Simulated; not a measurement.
Wanted: the native input for a run.

```yaml
Task: band structure
Functional: HSE06
Potentials_or_basis: built-in PAW
Cutoff: "420 eV (not typed: the program's choice for these potentials)"
k_mesh: 6 × 6 × 4
Occupations: fermi-dirac, width 0.05 eV
Spin: collinear spin, ferromagnetic start
Starting_moments: "[7.0, 7.0, 0.0, 0.0, 0.0] μB"
Path: "[[\"G\", \"M\", \"K\", \"G\", \"A\", \"L\", \"H\", \"A\"], [\"L\", \"M\"], [\"K\", \"H\"]]"
Points_for_each_segment_of_the_path: 4
```

Gd2O3:

```
Gd O
1.0
     3.72853    0.00000    0.00000
    -1.86426    3.22900    0.00000
     0.00000    0.00000    5.89413
Gd O
2 3
Cartesian
  0.0000 2.1527 1.4610
  1.8643 1.0763 4.4331
  0.0000 2.1527 3.8058
  1.8643 1.0763 2.0884
  0.0000 0.0000 0.0000
```

The cell comes from a database or a generator and needn't be the stable form of this composition.

One way to write it, as run:

input

```
crystal:
  lattice:
    - [3.7285259174, 0.0, 0.0]
    - [-1.8642629587, 3.2289981632, 0.0]
    - [0.0, 0.0, 5.89412876]
  atoms:
    - { symbol: Gd, position: [0.3333333333, 0.6666666667, 0.24787675], spin: 7.0 }
    - { symbol: Gd, position: [0.6666666667, 0.3333333333, 0.75212325], spin: 7.0 }
    - { symbol: O, position: [0.3333333333, 0.6666666667, 0.64568913] }
    - { symbol: O, position: [0.6666666667, 0.3333333333, 0.35431087] }
    - { symbol: O, position: [0.0, 0.0, 0.0] }
hamiltonian:
  xc: hse06
  pseudopotentials: { kind: paw }
magnetization:
  spin_polarized: true
kpoints:
  mp_grid: { grid: [6, 6, 4] }
  band_path:
    path:
      - [[0.0, 0.0, 0.0], [0.5, 0.0, 0.0], [0.3333333333, 0.3333333333, 0.0], [0.0, 0.0, 0.0], [0.0, 0.0, 0.5], [0.5, 0.0, 0.5], [0.3333333333, 0.3333333333, 0.5], [0.0, 0.0, 0.5]]
      - [[0.5, 0.0, 0.5], [0.5, 0.0, 0.0]]
      - [[0.3333333333, 0.3333333333, 0.0], [0.3333333333, 0.3333333333, 0.5]]
    npoints: 4
scf:
  occupations: { method: fermi_dirac, width: 0.05 }
  n_extra_bands: 12
output:
  forces: true
  stress: true
  eigenvalues: true
  fatbands: false
  write_density: true
  write_potential: true
  elf: true
  volumetric_format: npy
```

Results of the run:

| Item | Value |
| --- | --- |
| Pressure | -0.1 GPa |
| Largest force | 0.144 eV/Å |
| Band gap on the k mesh | 5.24 eV, indirect (least direct gap 5.60 eV) |
| Band gap along the path | 5.24 eV, indirect (least direct gap 5.60 eV) |
| Net moment | 14.00 μB per cell |
| Absolute moment | 14.14 μB per cell |
| Site moments | Gd +6.85; O -0.02 μB |

Caveat: the magnetic or orbital state may not be the lowest; the pressure holds a Pulay correction of +0.4 GPa for the finite cutoff; spin-orbit coupling is left out, which moves the levels of the heavy elements; the PAW data sets come from PBE, with cores solved anew for the run's functional, which leaves a small shift of forces and pressure; the thresholds are loose for stress.

Wall time 3.5 min on 1 × NVIDIA H100 80GB HBM3 with 2 threads of AMD EPYC 7R13 Processor (Zen 3) (shared host), peak memory 2.9 GiB.
